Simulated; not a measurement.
CH3OH on a (110) slab of Mo (Im-3m (No. 229)), 3 planes, outer planes Mo (top) and Mo (bottom), 1 a cell of 27.7 Å², relaxed and still whole (its atoms last):

```xyz
18
Lattice="5.4217 0.0000 0.0000 -1.8072 5.1116 0.0000 0.0000 0.0000 24.2452" Properties=species:S:1:pos:R:3 pbc="T T T"
Mo    0.9036    1.2779    8.0000
Mo    0.0000    3.8337    8.0000
Mo    3.6145    1.2779    8.0000
Mo    2.7108    3.8337    8.0000
Mo    1.8183    2.5444   10.1467
Mo    2.7099    0.0005   10.1437
Mo   -0.8990    2.5603   10.1311
Mo   -0.0148    0.0072   10.1482
Mo    2.7132    3.8188   12.2600
Mo    3.6122    1.2943   12.3932
Mo    0.0036    3.8375   12.2830
Mo    0.8975    1.2779   12.2649
C    -0.6908    1.3275   15.5105
O    -1.8547    1.0612   14.7001
H    -0.8892    1.0299   16.5504
H    -0.5106    2.4056   15.4449
H     0.1907    0.7943   15.1152
H    -2.0031    0.0868   14.6223
```

Theory: DFT PBE+D3(BJ), scalar-relativistic, plane waves, PAW. Plane waves to 420 eV, a k mesh through Γ of 4×4×1 on the computed 18-atom cell and Gaussian smearing (0.10 eV); no spin polarisation. A dipole correction removes the field between periodic images along c.

It binds with 0.84 eV a molecule against the clean slab and the free molecule (no zero-point or thermal terms); its shortest contact is O–Mo 2.32 Å. Take first-order desorption with no barrier to adsorption, no reaction on the face and an assumed prefactor of 10^13 s⁻¹.

Q: How long does a molecule stay at 473 K?

A: τ = ν⁻¹·exp(E/k_BT) with k_BT = 0.0408 eV: E/k_BT = 20.6, so τ ≈ 9×10^-5 s. At about one hit a site a second (10⁻⁶ mbar) the coverage is near τ × 1 s⁻¹, so a layer needs roughly 1×10^-2 mbar.

Q: Where does its peak lie in a desorption experiment heated at 2 K/s?

A: The peak obeys E/(k_B·T_p²) = (ν/β)·exp(−E/k_BT_p). Solving gives T_p ≈ 309 K (E/k_BT_p = 31.5). An error of 0.1 eV in E moves it by about 37 K, and larger molecules have larger prefactors, which lowers it.

Q: Is this physisorption or chemisorption?

A: The tightest contact, O–Mo 2.32 Å, is 1.05 times the sum of covalent radii, and deformation and lateral interaction add up to +0.04 eV. This is chemisorption.

The molecule may also break up before it leaves, which wasn't tried.

Spin polarisation was left out, and a magnetic state may lie lower.

Wall time of the runs, where recorded: PBE+D3(BJ) cell relaxation, 1.8 s; PBE+D3(BJ) single point (3 runs, 6 to 18 atoms), 5.4 to 19 s each; PBE+D3(BJ) relaxation (5 runs, 6 to 18 atoms), 21 s to 8.8 min each. They ran on 4 threads of various Arm Neoverse and Intel Xeon processors. Launch command of the longest: `dft run input.yaml --threads 4 --pin off --max-ram 10240MiB --backend cpu --events-out ev --progress --plain --runs-dir out`. This isn't a like-for-like benchmark. The hosts were shared, and the program was a development build.
